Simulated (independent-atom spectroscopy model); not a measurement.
NaTiS₂: electron backscattering and penetration

Material: NaTiS₂, density 3.137 g/cm³ (from a cell in the Crystallography Open Database). Simulated by single-scattering Monte Carlo in a thick homogeneous target (6000 tracks per energy, so values carry statistical noise): Dirac partial-wave elastic cross sections of free atoms and continuous slowing down by the Joy-Luo formula, without straggling or secondary electrons. Tracks are followed down to 3 % of the beam energy or 100 eV, whichever is larger.

Beam tilt 60° from the normal.

| beam (keV) | backscatter coefficient | mean exit energy / beam energy | depth holding 99 % of tracks (nm) | median deposition depth (nm) | radius holding 90 % of exits (nm) |
| --- | --- | --- | --- | --- | --- |
| 10 | 0.42 | 0.74 | 760 | 210 | 530 |
| 20 | 0.42 | 0.74 | 2500 | 680 | 1800 |
| 50 | 0.42 | 0.74 | 12000 | 3400 | 8500 |

Run: 2.3 s of CPU time on 1 thread of Intel(R) Xeon(R) Processor @ 2.60GHz (shared host), peak memory 0.87 GiB.
